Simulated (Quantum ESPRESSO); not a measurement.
# Te2Pd (Merenskyite): equation of state with PBE

Te2Pd (Merenskyite):

```
Te Pd
1.0
     4.03650    0.00000    0.00000
    -2.01825    3.49571    0.00000
     0.00000    0.00000    5.12620
Te Pd
2 1
Direct
  0.66667 0.33333 0.75000
  0.33333 0.66667 0.25000
  0.00000 0.00000 0.00000
```

* Program: Quantum ESPRESSO 7.5
* Task: equation of state
* Functional: PBE
* Potentials or basis: SSSP 1.3 efficiency PBE
* Cutoff: 816 eV
* Density cutoff: 5987 eV
* k mesh: 8 × 8 × 5
* Occupations: fermi-dirac, width 0.05 eV
* Spin: no spin polarisation

- Equilibrium volume: 26.14 Å³/atom (rough: see the caveat)
- Bulk modulus at fixed shape and positions: 79 GPa (rough)

Energy against volume, from the lowest point:
```tsv
volume (Å³/atom)	energy (meV/atom)
22.664	148.27
23.147	104.47
23.629	69.45
24.111	42.29
24.593	22.15
25.075	8.27
25.558	0.00
```

All runs of the series together: 7.1 min on 1 thread of Arm Neoverse V1 (shared host).

Caveat: the minimum lies near or beyond the end of the volumes run; the cell was scaled at fixed shape and fractional positions, which overstates the stiffness of a crystal with free parameters, most of all of layers and chains. The run has no spin-orbit coupling, so splittings on Te are missing.
